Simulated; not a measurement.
Computed with DFT PBE, scalar-relativistic, plane waves, PAW. All cells share a 420 eV cutoff and Γ-centred k meshes spaced at most about 0.3 Å⁻¹ (about 0.25 or finer for metals, 2π included). No spin polarisation.

Temperature and zero-point effects are left out.

Problem. Order these relaxed structures of Sr2N by energy, lowest first, with the energy over the lowest of them.
A.

```
CELL_PARAMETERS angstrom
1.92500 1.11140 6.97343
-1.92500 1.11140 6.97343
0.00000 -2.22280 6.97343
ATOMIC_POSITIONS crystal
Sr 0.26782 0.26782 0.26782
Sr 0.73218 0.73218 0.73218
N 0.00000 0.00000 0.00000
```

B.

```
CELL_PARAMETERS angstrom
6.57755 0.00000 0.00000
0.00000 6.57755 0.00000
0.00000 0.00000 3.80349
ATOMIC_POSITIONS crystal
Sr 0.68856 0.68856 0.00000
Sr 0.81144 0.18856 0.50000
Sr 0.31144 0.31144 0.00000
Sr 0.18856 0.81144 0.50000
N 0.50000 0.50000 0.50000
N 0.00000 0.00000 0.00000
```

Solution. A (0 meV/atom), B (156 meV/atom). Forms: A anti-cadmium chloride type, R-3m; B anti-rutile type, P4_2/mnm. Counting N atoms around Sr (those within 1.25 times the shortest such distance or 1.15 times the sum of covalent radii; a plus sign parts nearer from farther groups): A has Sr 3; B has Sr 2+1. Origin: A, reached from a cell as deposited in COD, among other starts; B, invented.

In R-3m an odd number of electrons in the primitive cell allows no gap without spin; a larger cell or a magnetic state could open one. A magnetic state wasn't ruled out in cells without spin, among them R-3m, P4_2/mnm. Cells relaxed within their symmetry can be saddle points. Some types were kept out of the candidates beforehand, so the set may lack a known form.
